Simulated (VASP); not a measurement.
MoPt under changes of volume

One of the cells (15.917 Å³/atom); the others are scaled copies at fixed shape and fractional positions:

```
CELL_PARAMETERS angstrom
2.84016 0.00000 0.00000
-1.42008 2.45965 0.00000
0.00000 0.00000 4.55707
ATOMIC_POSITIONS crystal
Pt 0.33333 0.66667 0.50000
Mo 0.66667 0.33333 0.00000
```

The cell comes from a database or a generator and needn't be the stable form of this composition.

- Program: VASP 6.6.1
- Functional: PBEsol
- Potentials or basis: VASP PAW PBE potentials, release 64 (Pt, Mo_sv)
- Cutoff: 520 eV
- k mesh: 11 × 11 × 6
- Occupations: fermi-dirac, width 0.05 eV
- Spin: no spin polarisation

```csv
volume (Å³/atom),energy over the lowest point (meV/atom),pressure (GPa)
14.669,6.60,6.7
14.981,0.00,0.1
15.293,5.46,-5.7
15.917,47.24,-15.5
16.230,81.22,-19.5
16.542,?,?
```

Problem. What does the run at 16.542 Å³/atom give?

Solution. Energy over the lowest point 122.60 meV/atom; pressure -23.0 GPa.

Worked out: A Birch-Murnaghan fit of order 3 (a polynomial in V^(-2/3)) to the other rows has its minimum at 14.99 Å³/atom with B0 = V·E''(V) = 297 GPa and B' = 5.1 at fixed shape and positions, which overstates the stiffness. It gives 122.42 meV/atom at 16.542 Å³/atom, against the run's 122.60, and -dE/dV = -22.9 GPa, against -23.0.

Energies are extrapolated to zero smearing.

Caveats: the PAW data sets were made with another functional, which shifts forces and pressure a little.

Timing: 6 timed runs behind this (PBEsol equation of state; inputs of 2 atoms) took 25 to 27 s of wall time each (median 25 s), on one MPI rank of Intel Xeon Platinum 8259CL (Skylake/Cascade Lake). Launch command: `mpirun -np 1 vasp_std > vasp.out`. The hosts were shared with other jobs.
